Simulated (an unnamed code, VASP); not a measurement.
This is a calculation of HgS for VASP 6.6.1.

File INCAR:

```
SYSTEM = HgS
ALGO = Normal
EDIFF = 1E-6
EDIFFG = -0.005
ENCUT = 600
GGA = PE
IBRION = 2
ISIF = 3
ISMEAR = -1
IVDW = 12
LASPH = .TRUE.
LCHARG = .FALSE.
LREAL = .FALSE.
LWAVE = .FALSE.
NELM = 80
NSW = 40
PREC = Accurate
SIGMA = 0.05
```

KPOINTS

```
k-points
0
G
  8 8 8
  0 0 0
```

Contents of POSCAR:

```
HgS
1.0
    0.0000000000      2.9258500000      2.9258500000
    2.9258500000      0.0000000000      2.9258500000
    2.9258500000      2.9258500000      0.0000000000
Hg S
1 1
Direct
    0.0000000000      0.0000000000      0.0000000000
    0.7500000000      0.7500000000      0.7500000000
```

Potentials or basis: VASP PAW PBE potentials, release 64 (Hg, S).

Run with:

```sh
$ cat potpaw_PBE.64/Hg/POTCAR potpaw_PBE.64/S/POTCAR > POTCAR
$ mpirun -np 1 vasp_std > vasp.out
```

Q: Set up the same calculation for the unnamed code. Potentials there: unnamed-code PAW.

A: As run (the cutoff follows the program's own potentials):

File input.yaml:

```yaml
crystal:
  lattice:
    - [0.0, 2.92585, 2.92585]
    - [2.92585, 0.0, 2.92585]
    - [2.92585, 2.92585, 0.0]
  atoms:
    - { symbol: Hg, position: [0.0, 0.0, 0.0] }
    - { symbol: S, position: [0.75, 0.75, 0.75] }
hamiltonian:
  xc: pbe
  pseudopotentials: { kind: paw }
  dispersion: d3bj
kpoints:
  mp_grid: { grid: [8, 8, 8] }
scf:
  occupations: { method: fermi_dirac, width: 0.05 }
output:
  forces: true
  stress: true
relax:
  f_tol: 0.01
  max_steps: 40
  cell: { stress_tol: 0.05 }
```

Potentials or basis: unnamed-code PAW.

Command:

```sh
$ dft run input.yaml --threads 2 --pin off --max-ram 5632MiB --backend cpu --events-out ev --progress --plain --runs-dir out
```

Both were run:

|  | VASP | unnamed code | unnamed code less VASP |
| --- | --- | --- | --- |
| relaxed volume (Å³/atom) | 26.00 | 25.87 | -0.133 |
| relaxed cell length with the largest relative difference (Å) | 4.190 | 4.182 | -0.0072 |
| energy change over the relaxation (meV/atom) | -7 | -5 | +1.9 |

The two sets of potentials don't hold the same shells in valence.

Caveats: pairwise dispersion overbinds metals, which lowers pressure and volume (VASP); the plane-wave basis is chosen anew once the cell has moved, so the energies of steps on either side of that aren't comparable (unnamed code). Spin-orbit coupling is left out, which matters for the levels of Hg. Zero-point motion and thermal expansion aren't in these numbers.

Run times:

- unnamed code: 7.2 s of wall time on 2 threads of an Intel Xeon at 2.5 GHz (Skylake/Cascade Lake), started by `dft run input.yaml --threads 2 --pin off --max-ram 5632MiB --backend cpu --events-out ev --progress --plain --runs-dir out`.

Each run was timed once on a shared host, so it is rough. The unnamed code's time covers its whole relaxation, of 3 steps. The unnamed code was a development build. These times show the scale of the cost.
